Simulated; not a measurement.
Crystal: CaF2.

```
Ca F
1.0
     3.53250    0.00000    0.00000
     0.00000    4.16744    0.00000
     0.00000    0.00000    5.97778
Ca F
2 4
Cartesian
  0.0000 3.5633 1.2070
  0.0000 0.6041 4.1959
  1.7663 3.7939 2.8698
  0.0000 1.5287 2.0982
  0.0000 2.6387 5.0871
  1.7663 0.3735 5.8587
```

The cell comes from a database or a generator and needn't be the stable form of this composition.

Base run:

- Program: an electronic-structure code
- Functional: PBEsol
- Potentials or basis: built-in PAW
- Cutoff: 420 eV
- Density cutoff: 1680 eV
- k mesh: 8 × 7 × 5
- Occupations: fermi-dirac, width 0.05 eV
- Spin: no spin polarisation

Its results: band gap on the k mesh 6.16 eV, indirect (least direct gap 6.54 eV); pressure -3.6 GPa; largest force 0.111 eV/Å.

Task: After a change of settings the same cell gave: band gap on the k mesh 5.96 eV, indirect (least direct gap 6.34 eV); pressure -7.6 GPa; largest force 0.195 eV/Å. Which change was it?
A. functional from PBEsol to LDA
B. functional from PBEsol to r2SCAN; cutoff from 420 eV to 500 eV; density cutoff from 1680 eV to 2000 eV
C. occupations from fermi-dirac, width 0.05 eV to gaussian, width 0.05 eV; dispersion from none to D4

Result: A.

LDA binds more tightly than PBEsol, so the same cell stands under less pressure.

Caveats: the PAW data sets come from PBE, with cores solved anew for the run's functional, which leaves a small shift of forces and pressure.

Not every run made on this cell is shown here.

Wall time of the runs with 6 atoms in the input: PBEsol+D4 single point, 9.9 s on 2 threads; PBEsol band structure, 25 s on one thread; LDA band structure, 37 s on one thread; r2SCAN band structure, 64 s on one thread. They ran on Arm Neoverse V2 or Intel Xeon at 2.3 GHz. This isn't a like-for-like benchmark. The hosts were shared, and the program was a development build.
